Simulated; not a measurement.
## Mo (Im-3m): elastic constants by finite strains

Computed with LDA, all-electron LAPW, scalar-relativistic; not a measurement.

Cell and atoms were relaxed beforehand by PAW with this functional.

Launched as:

```sh
dft run input.yaml --threads 1 --pin off --max-ram 2560MiB --backend cpu --events-out ev --progress --plain --runs-dir out
```

Input file:

```yaml
crystal:
  lattice:
    - [-1.55582853567, 1.55582853567, 1.55582853567]
    - [1.55582853567, -1.55582853567, 1.55582853567]
    - [1.55582853567, 1.55582853567, -1.55582853567]
  atoms:
    - { symbol: Mo, position: [0.0, 0.0, 0.0] }
kpoints:
  mp_grid: { grid: [24, 24, 24] }
scf:
  occupations: { method: fermi_dirac, width: 0.08 }
hamiltonian:
  xc: lda
  pseudopotentials: { kind: all_electron, lapw: { basis_error: 0.001 } }
elastic:
  mode: relaxed_ion
  stencil: four_point
  amplitude: 0.003
```

Output:

```
Warning: RAYON_NUM_THREADS=1 ignored (pool sized by the plan → 1); use --threads N
LAPW: plane waves up to 8.483 Å⁻¹, error target 1.0e-3 eV per atom; small_component_spin mean_spin; Mo in spheres of 1.307 Å, 30 of its electrons in bands, Dirac shells [] (how accurate: ...
Engine: dft, aarch64-unknown-linux-gnu
Pseudopotentials: kind: all_electron
Pseudopotential: Mo, LAPW, valence charge 30, lapw/all_electron/scalar/gaussian/Mo, Koelling and Harmon's equation, gaussian nucleus
Functional definition: SPW92
  exchange = slater_x
  correlation = pw_c
Crystal: 1 atoms, lattice volume = 15.064 Å³
Basis set: ecut = 274.16862662509106 eV, 141 PW (Γ), exchange–correlation at level 2
Bands: 19, of which v1, the nominal top of the filled ones, is band 15 counted from 1 (14 counted from 0)
Symmetry: 48 space group operations
Space group: Im-3m (ITA 229), of the structure as read, at distance tolerance 2.5e-5 Å
k-points: 413 of 13824
Non-local potential: Mo, projectors of the file, none
Initial density: superposition of atomic densities (chi_scale 0.1, normalization cell)
Initial wavefunctions: plane waves of lowest kinetic energy (no species holds an atomic orbital)
[... 174 lines left out ...]
  where every solve meets its electron count the energy-path curvature estimates C_jj along a normal strain and C_jj − ¼(σ⁰_aa + σ⁰_bb) along a shear (ab), closely only under elastic.basis: deformed
  strain η (Voigt 11):  stress-route row diagonal C_11 = 512.91 GPa, energy-path curvature d²(F+E_count)/dδ²/Ω₀ = 512.91 GPa
    cells at ±δ against ±2δ: C31 182.68 and 182.74 GPa, apart by 0.01 % of the column's largest entry
         δ    σ_11 (GPa)             F (eV)   n_scf  n_hpsi   n_pw
    -6.000e-3      -3.2086     -110064.8275267      10  747843    164   relax 0 steps, max|allowed force component| 0.00e0 eV/Å
    -3.000e-3      -1.6249     -110064.8282077       9  697151    164   relax 0 steps, max|allowed force component| 0.00e0 eV/Å
     3.000e-3       1.4526     -110064.8282508       9  702971    164   relax 0 steps, max|allowed force component| 0.00e0 eV/Å
     6.000e-3       2.9469     -110064.8276296      10  752164    164   relax 0 steps, max|allowed force component| 0.00e0 eV/Å
  strain η (Voigt 23):  stress-route row diagonal C_44 = 107.20 GPa, energy-path curvature d²(F+E_count)/dδ²/Ω₀ = 107.23 GPa
    cells at ±δ against ±2δ: C44 107.19 and 107.18 GPa, apart by 0.01 % of the column's largest entry
         δ    σ_23 (GPa)             F (eV)   n_scf  n_hpsi   n_pw
    -6.000e-3      -0.6431     -110064.8282648       9  1263622    164   relax 0 steps, max|allowed force component| 0.00e0 eV/Å
    -3.000e-3      -0.3216     -110064.8284009       8  1170817    164   relax 0 steps, max|allowed force component| 0.00e0 eV/Å
     3.000e-3       0.3216     -110064.8284009       8  1168604    164   relax 0 steps, max|allowed force component| 0.00e0 eV/Å
     6.000e-3       0.6431     -110064.8282648       9  1261435    164   relax 0 steps, max|allowed force component| 0.00e0 eV/Å
```

The run converged.

### Elastic moduli

Elastic constants of a crystal by Kohn-Sham DFT: slopes of the stress over finite engineering strains of the given cell, Voigt indices, Cartesian axes as in the input; Hill averages of a grain aggregate, Debye temperature from the mean sound speed over directions.

* Bulk modulus: 292.7 GPa
* Shear modulus: 127.5 GPa
* Young modulus: 334.1 GPa
* Poisson ratio: 0.3098
* Bulk over shear modulus: 2.296
* Elastic anisotropy index: 0.2275
* Least young modulus: 286.6 GPa
* Largest young modulus: 417 GPa
* Longitudinal sound speed: 6615 m/s
* Transverse sound speed: 3472 m/s
* Elastic debye temperature: 466.4 K
* Linear compressibility (x, y, z): 1.139, 1.139, 1.139 1/TPa
* Zener ratio: 0.6492
* Cauchy pressure: 75.47 GPa

Elastic constants:

- Pressure at rest: 0.071 GPa
- Least elastic eigenvalue: 107.2 GPa
- Elastically stable: yes

```
index  elastic (GPa)
   11          512.9
   12          182.7
   44          107.2
```

**Strained cells**

Stress of each strained cell less that at rest, tension positive.

| strain component | strain | stress xx (GPa) | stress yy (GPa) | stress zz (GPa) | stress yz (GPa) | stress xz (GPa) | stress xy (GPa) | relaxation steps |
| --- | --- | --- | --- | --- | --- | --- | --- | --- |
| xx | -0.006 | -3.137 | -1.115 | -1.115 | 0 | 0 | 0 | 0 |
| xx | -0.003 | -1.554 | -0.5529 | -0.5529 | 0 | 0 | 0 | 0 |
| xx | 0.003 | 1.524 | 0.5432 | 0.5432 | 0 | 0 | 0 | 0 |
| xx | 0.006 | 3.018 | 1.077 | 1.077 | 0 | 0 | 0 | 0 |
| yz | -0.006 | -0.0103 | -0.0072 | -0.0072 | -0.6431 | 0 | 0 | 0 |
| yz | -0.003 | -0.0026 | -0.0018 | -0.0018 | -0.3216 | 0 | 0 | 0 |
| yz | 0.003 | -0.0026 | -0.0018 | -0.0018 | 0.3216 | 0 | 0 | 0 |
| yz | 0.006 | -0.0103 | -0.0072 | -0.0072 | 0.6431 | 0 | 0 | 0 |

Keep in mind: responses of metals move with mesh and smearing.

It took 17 min on 1 thread of Arm Neoverse V2, on a shared host, peak memory 1.8 GiB.
